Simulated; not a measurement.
# HCN on several surfaces: where does it stick?

Plane-wave DFT, PBE+D3(BJ), scalar-relativistic PAW potentials, cutoff 420 eV, no spin-orbit coupling; no spin polarisation. One HCN on the relaxed slab of each surface, relaxed from 2 to 3 starts; the lowest end is kept. E_ads counts from the clean slab and the free molecule, negative is bound, no zero-point or thermal terms.

```tsv
surface	area per molecule (Å²)	slab thickness (Å)
ZnO (P6_3mc)(100), top plane ZnO	34	6.6
AlAs (F-43m)(110), top plane AlAs	45	6.0
Ta₂C (P-3m1)(001), top plane Ta	33	7.4
Rh (Fm-3m)(111), top plane Rh	25	4.4
```

Order the surfaces by binding, and say what becomes of the molecule.

```tsv
surface	E_ads (eV)	ends as	lowest atom over the slab (Å)
Ta₂C (P-3m1)(001), top plane Ta	-4.26	one piece	1.27
AlAs (F-43m)(110), top plane AlAs	-1.00	one piece	1.05
Rh (Fm-3m)(111), top plane Rh	-0.76	one piece	1.98
ZnO (P6_3mc)(100), top plane ZnO	-0.51	one piece	2.28
```

What does that mean for selective growth or etching at 400 K?

Where it stays in one piece the residence time is τ = 10⁻¹³ s × exp(−E_ads/k_BT): Ta₂C (P-3m1)(001), top plane Ta 10^41 s, AlAs (F-43m)(110), top plane AlAs 10^0 s, Rh (Fm-3m)(111), top plane Rh 10^-3 s, ZnO (P6_3mc)(100), top plane ZnO 10^-7 s. Times of over a second mean that it doesn't desorb within a process step: it stays, reacts or is displaced. The spread of 3.75 eV between the strongest and the weakest surface is 109 k_BT, which favours Ta₂C (P-3m1)(001), top plane Ta. Selectivity in a process also hangs on barriers, coverage, defects and the groups that really cover the surface; few starts were tried, so lower ends can exist.

Spin-orbit coupling, left out, matters for the members with heavy elements. Slabs are thin, meshes coarse (errors of a tenth or two of an eV), and their faces ideal or simply closed, not reconstructed as in a reactor.

Cost: about 280 core-minutes for the runs cited, on AMD EPYC 7R43 (Zen 3), Intel Xeon Platinum 8488C (Sapphire Rapids), Intel Xeon 6975P-C (Granite Rapids) and other processors (shared hosts).